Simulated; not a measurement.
Geometry optimisation: input, command and trajectory.

```yaml
crystal:
  lattice:
    - [-2.0677, 2.0677, 4.8454]
    - [2.0677, -2.0677, 4.8454]
    - [2.0677, 2.0677, -4.8454]
  atoms:
    - { symbol: "Y", position: [0.0, 0.0, 0.0] }
    - { symbol: Si, position: [0.375, 0.375, 0.0] }
    - { symbol: Si, position: [0.625, 0.625, 0.0] }
    - { symbol: Os, position: [0.75, 0.25, 0.5] }
    - { symbol: Os, position: [0.25, 0.75, 0.5] }
basis:
  ecutwfc: 420
kpoints:
  mp_grid: { grid: [12, 12, 12] }
hamiltonian:
  xc: pbe
scf:
  occupations: { method: gaussian, width: 0.1 }
output:
  forces: true
  stress: true
  eigenvalues: true
relax:
  adjacent_minimum: "off"
  f_tol: 0.005
  max_steps: 80
  cell: { stress_tol: 0.05 }
```

```bash
dft run input.yaml --threads 1 --pin off --max-ram 2560MiB --backend cpu --events-out ev --progress --plain --runs-dir out
```

The calculation used DFT PBE, scalar-relativistic, plane waves, PAW.

Of 6 frames 5 are shown, positions in Å and forces in eV/Å; the SCF threshold varies from step to step. Steps run on the plane waves of an earlier cell, with a Pulay correction in the pressure. The basis is chosen afresh for the last frame, the zero of the energies, and at times for earlier ones too; energy and pressure step there, also at an unchanged geometry.

```xyz
5
Lattice="-2.0677 2.0677 4.8454 2.0677 -2.0677 4.8454 2.0677 2.0677 -4.8454" Properties=species:S:1:pos:R:3:forces:R:3 pbc="T T T" step=1 free_energy_over_end_meV_per_atom=4.06 pressure_GPa=2.56
Y     0.0000    0.0000    0.0000    0.0000    0.0000    0.0000
Si    0.0000    0.0000    3.6340    0.0000    0.0000   -0.2872
Si    0.0000    0.0000    6.0568    0.0000    0.0000    0.2872
Os    0.0000    2.0677    2.4227    0.0000    0.0000    0.0000
Os    2.0677    0.0000    2.4227    0.0000    0.0000    0.0000
5
Lattice="-2.0902 2.0902 4.8528 2.0902 -2.0902 4.8528 2.0902 2.0902 -4.8528" Properties=species:S:1:pos:R:3:forces:R:3 pbc="T T T" step=2 free_energy_over_end_meV_per_atom=0.94 pressure_GPa=-1.34
Y     0.0000    0.0000    0.0000    0.0000    0.0000    0.0000
Si    0.0000    0.0000    3.6195    0.0000    0.0000   -0.2290
Si    0.0000    0.0000    6.0861    0.0000    0.0000    0.2290
Os    0.0000    2.0902    2.4264    0.0000    0.0000    0.0000
Os    2.0902    0.0000    2.4264    0.0000    0.0000    0.0000
5
Lattice="-2.0853 2.0853 4.8531 2.0853 -2.0853 4.8531 2.0853 2.0853 -4.8531" Properties=species:S:1:pos:R:3:forces:R:3 pbc="T T T" step=3 free_energy_over_end_meV_per_atom=0.26 pressure_GPa=-0.35
Y     0.0000    0.0000    0.0000    0.0000    0.0000    0.0000
Si    0.0000    0.0000    3.6175    0.0000    0.0000   -0.1247
Si    0.0000    0.0000    6.0888    0.0000    0.0000    0.1247
Os    0.0000    2.0853    2.4266    0.0000    0.0000    0.0000
Os    2.0853    0.0000    2.4266    0.0000    0.0000    0.0000
5
Lattice="-2.0848 2.0848 4.8506 2.0848 -2.0848 4.8506 2.0848 2.0848 -4.8506" Properties=species:S:1:pos:R:3:forces:R:3 pbc="T T T" step=4 free_energy_over_end_meV_per_atom=0.08 pressure_GPa=0.04
Y     0.0000    0.0000    0.0000    0.0000    0.0000    0.0000
Si    0.0000    0.0000    3.6099    0.0000    0.0000   -0.0164
Si    0.0000    0.0000    6.0912    0.0000    0.0000    0.0164
Os    0.0000    2.0848    2.4253    0.0000    0.0000    0.0000
Os    2.0848    0.0000    2.4253    0.0000    0.0000    0.0000
5
Lattice="-2.0853 2.0853 4.8504 2.0853 -2.0853 4.8504 2.0853 2.0853 -4.8504" Properties=species:S:1:pos:R:3:forces:R:3 pbc="T T T" step=6 free_energy_over_end_meV_per_atom=0.00 pressure_GPa=0.00
Y     0.0000    0.0000    0.0000    0.0000    0.0000    0.0000
Si    0.0000    0.0000    3.6085    0.0000    0.0000   -0.0003
Si    0.0000    0.0000    6.0923    0.0000    0.0000    0.0003
Os    0.0000    2.0853    2.4252    0.0000    0.0000    0.0000
Os    2.0853    0.0000    2.4252    0.0000    0.0000    0.0000
```

Time: 2.3 min on 1 thread of Arm Neoverse V1, with other jobs on the host, peak memory 0.62 GiB.

Spin–orbit coupling is left out, which can shift energies with elements as heavy as these.